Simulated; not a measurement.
**MnSe: how the settings move a single-point run**

How sensitive is a single-point run of MnSe to its settings? A reference run comes first, then one run with altered input.

The COD entry's cell or inner coordinates are ideal or old and differ from later refinements, so a difference from it is no clean test against experiment.

Method: reference: DFT, PBE, PAW with the program's default frozen-core files, scalar-relativistic.

## 1. The structure to begin with

The structure is cubic, space group Fm-3m (No. 225). Conventional cell: a = 5.440 Å, b = 5.440 Å, c = 5.440 Å, α = 90.00°, β = 90.00°, γ = 90.00°. Mn (site symmetry m-3m) has 6 Se at 2.72 Å as nearest neighbours. Around Se (site symmetry m-3m) lie 6 Mn at 2.72 Å.

As a file:

```
CELL_PARAMETERS angstrom
0.00000 -2.72000 2.72000
0.00000 2.72000 2.72000
-5.44000 0.00000 0.00000
ATOMIC_POSITIONS crystal
Mn 0.00000 0.00000 0.00000
Mn 0.50000 0.50000 0.50000
Se 0.00000 0.00000 0.50000
Se 0.50000 0.50000 0.00000
```

## 2. Reference

File input.yaml:

```yaml
crystal:
  lattice:
    - [0.0, -2.72, 2.72]
    - [0.0, 2.72, 2.72]
    - [-5.44, 0.0, 0.0]
  atoms:
    - { symbol: Mn, position: [0.0, 0.0, 0.0], spin: 4.0 }
    - { symbol: Mn, position: [0.5, 0.5, 0.5], spin: -4.0 }
    - { symbol: Se, position: [0.0, 0.0, 0.5] }
    - { symbol: Se, position: [0.5, 0.5, 0.0] }
magnetization:
  spin_polarized: true
kpoints:
  mp_grid: { grid: [8, 8, 6] }
scf:
  occupations: { method: fermi_dirac, width: 0.03 }
  lower_state_search: "off"
hamiltonian:
  xc: pbe
  pseudopotentials: { kind: paw }
output:
  forces: true
  stress: true
  eigenvalues: true
  populations: true
  write_density: true
  write_potential: true
  elf: true
  volumetric_format: npy
```

Launch:

```console
$ dft run input.yaml --threads 2 --pin off --max-ram 6144MiB --backend cpu --events-out ev --progress --plain --runs-dir out
```

The main lines of its log:

```text
[...]
Basis set: ecut = 420 eV, 1539 PW (Γ), exchange–correlation on 54×54×80 points (8 copies of the dense FFT grid, shifted against one another)
[...]
Magnetic group: BNS 123.350 (UNI 1010), of the structure as read, at distance tolerance 4.3e-5 Å
k-points: 60 of 384
[...]
SCF iter   1: F=—  HF=-18747.761362 eV  |F-HF|=—  |Δ(HF+E_count)|=         —  Δρ=2.08e-1 (↑2.08e-1 ↓2.08e-1)  dr2=1.30e2  dr2_m=6.02e0  M=0.000 μB ∫|m|=4.384 μB  β_m=0.30  ethr=3.10e-3  ⟨swp⟩=4.8  Hψ=17228  notcnv=0  defer=3
preconditioner: auto → Kerker (q_TF=auto, 2.612 Å⁻¹)  [metal: Δε(μ)=0.006 eV  Ē_g=8.511 eV  σ=0.030 eV  W_gap=0.05  n_scr=28 (ndim 8)  ℏωp=21.1 eV  f_vac=0.000  D(μ)=13.23/eV (n_scr^D=228)]
[...]
SCF iter   2: F=—  HF=-18738.211847 eV  |F-HF|=—  |Δ(HF+E_count)|=    9.55e0  Δρ=5.20e-2 (↑5.20e-2 ↓5.20e-2)  dr2=3.84e0  dr2_m=3.52e-1  M=0.000 μB ∫|m|=8.923 μB  β_m=0.30  ethr=3.10e-3  ⟨swp⟩=4.0  Hψ=12856  notcnv=0  defer=394
[...]
SCF iter  11: F=—  HF=-18737.158714 eV  |F-HF|=—  |Δ(HF+E_count)|=   5.45e-7  Δρ=1.90e-5 (↑1.90e-5 ↓1.12e-5)  dr2=7.18e-7  dr2_m=2.00e-8  M=-0.000 μB ∫|m|=9.162 μB  β_m=0.83  ethr=9.46e-9  ⟨swp⟩=2.5  Hψ=8040  notcnv=0  defer=348
SCF iter  12: F=-18737.158714 eV  HF=-18737.158714 eV  |F-HF|=1.51e-8  |Δ(HF+E_count)|=   7.57e-8  Δρ=4.63e-6 (↑4.63e-6 ↓2.31e-6)  dr2=3.69e-8  dr2_m=1.61e-9  M=-0.000 μB ∫|m|=9.162 μB  ethr=1.61e-10  ⟨swp⟩=11.7  Hψ=34630  notcnv=0
[...]
SCF converged after 12 iterations
Magnetization: -0.0000 μB (31.0000 up, 31.0000 down)
[...]
Free energy (F): -18737.158714 eV
[...]
E sigma→0 (E₀):  -18737.157098 eV
[...]
Fermi energy:    11.269019 eV
[...]
  P = ⅓ Tr σ = -1.4443 GPa (-14.443 kbar)
[...]
```

Wall time 20 s (2 threads of Arm Neoverse V1, shared host); peak memory 0.57 GiB.

## 3. Variant: xc_grid 3

input.yaml: that of step 2 with these lines changed.

```diff
@@ -29 +29,3 @@
   volumetric_format: npy
+basis:
+  xc_grid: 3
```

Launch:

```console
$ dft run input.yaml --threads 2 --pin off --max-ram 6144MiB --backend cpu --events-out ev --progress --plain --runs-dir out
```

Log, cut to the lines that bear on the results:

```text
[...]
Pseudopotentials: kind: paw
Pseudopotential: Mn, paw, valence charge 15, recommended cutoff 420 eV (normal)
Pseudopotential: Se, paw, valence charge 16, recommended cutoff 420 eV (normal)
Functional definition: PBE
[...]
Crystal: 4 atoms, lattice volume = 80.495 Å³
Basis set: ecut = 420 eV, 1539 PW (Γ), exchange–correlation on 81×81×120 points (27 copies of the dense FFT grid, shifted against one another)
Bands: 42, of which v1, the nominal top of the filled ones, is band 31 counted from 1 (30 counted from 0)
Symmetry: 16 space group operations
Space group: P4/mmm (ITA 123), of the structure as read, at distance tolerance 4.3e-5 Å
Magnetic group: BNS 123.350 (UNI 1010), of the structure as read, at distance tolerance 4.3e-5 Å
k-points: 60 of 384
[...]
Starting moments: Σ|m| = 8 μB on 2 of 4 sites
Starting magnetic order: antiferromagnet; a translation exchanges its spin sublattices: spin-degenerate at every k-point
[...]
the translation (0.5, 0.5, 0.5) carries every atom to within crystal.symmetry.tolerance of an atom of its element with the starting moment reversed, but both spin channels are solved: the dense FFT box has an odd point count along it
SCF iter   1: F=—  HF=-18747.761366 eV  |F-HF|=—  |Δ(HF+E_count)|=         —  Δρ=2.08e-1 (↑2.08e-1 ↓2.08e-1)  dr2=1.30e2  dr2_m=6.02e0  M=0.000 μB ∫|m|=4.384 μB  β_m=0.30  ethr=3.10e-3  ⟨swp⟩=4.8  Hψ=17228  notcnv=0  defer=3
[...]
SCF iter  12: F=-18737.158717 eV  HF=-18737.158717 eV  |F-HF|=6.33e-9  |Δ(HF+E_count)|=   1.02e-7  Δρ=3.95e-6 (↑3.95e-6 ↓2.08e-6)  dr2=2.80e-8  dr2_m=1.30e-9  M=-0.000 μB ∫|m|=9.162 μB  ethr=1.61e-10  ⟨swp⟩=12.7  Hψ=34630  notcnv=0
[...]
SCF converged after 12 iterations
Magnetization: -0.0000 μB (31.0000 up, 31.0000 down)
Absolute magnetization: 9.1595 μB (∫|ρ↑−ρ↓|, with the PAW one-centre terms)
Spin contamination: 4.7408 ħ² per cell (⟨S²⟩ above its minimum at these occupations)
Per-site moments (μB) at R_I (Å): [(4.246160098312308, 1.122), (-4.246155894875264, 1.122), (-0.0433329884102704, 1.122), (0.043323040734952196, 1.122)]
Free energy (F): -18737.158717 eV
[...]
E sigma→0 (E₀):  -18737.157102 eV
Entropy (-TS):   -0.003230 eV (-0.808 meV/atom)
Fermi energy:    11.269018 eV
[...]
--- Forces (eV/Å), atoms counted from 1 ---
  atom   1  Mn     0.00000000    -0.00000000     0.00000000
  atom   2  Mn     0.00000000     0.00000000     0.00000000
  atom   3  Se     0.00000000     0.00000000    -0.00000000
  atom   4  Se     0.00000000    -0.00000000     0.00000000
[...]
--- Stress (GPa, compression-positive) ---
       -1.408234      -0.000000       0.000000
       -0.000000      -1.462347       0.000000
        0.000000       0.000000      -1.462347
  P = ⅓ Tr σ = -1.4443 GPa (-14.443 kbar)
--- Band table (eV; the first three rows and the last of 120) ---
[...]
--- Löwdin populations: 4 sites ---
  site symbol       q [e]    m [muB]
     0     Mn     14.0217     4.4598
     1     Mn     14.0218    -4.4598
     2     Se     16.8383    -0.0741
     3     Se     16.8383     0.0741
  spilling = 0.004515 (of n_electrons = 62.000000)
```

Wall time 20 s (2 threads of Arm Neoverse V1, shared host); peak memory 0.59 GiB.

Changing the numerical grids hardly moves the energy: 0.0 meV/atom.

## 4. Comparison

| run | ending | energy change | pressure (GPa) | abs. moment (μB) | force (eV/Å) | cycles | time |
| --- | --- | --- | --- | --- | --- | --- | --- |
| reference | converged | 0 | -1.4 | 9.16 | 0.00 | 12 | 20 s |
| 1: xc_grid 3 | converged | 0.0 meV/atom | -1.4 | 9.16 | 0.00 | 12 | 20 s |

Residual by cycle in the longest SCF loop of each run; runs are numbered as in the table. The quantity is the density residual dr2, in eV.

| cycle | reference | run 1 |
| --- | --- | --- |
| 1 | 130 | 130 |
| 2 | 3.84 | 3.84 |
| 3 | 0.442 | 0.442 |
| 4 | 0.096 | 0.096 |
| 5 | 0.0177 | 0.0177 |
| 6 | 0.00221 | 0.00221 |
| 7 | 2.6e-4 | 2.6e-4 |
| 8 | 3.7e-5 | 4.1e-5 |
| 9 | 1.5e-5 | 1.7e-5 |
| 10 | 5.9e-6 | 4.7e-6 |
| 11 | 7.2e-7 | 5.7e-7 |
| 12 | 3.7e-8 | 2.8e-8 |

Changing the numerical grids hardly moves the energy: 0.0 meV/atom.
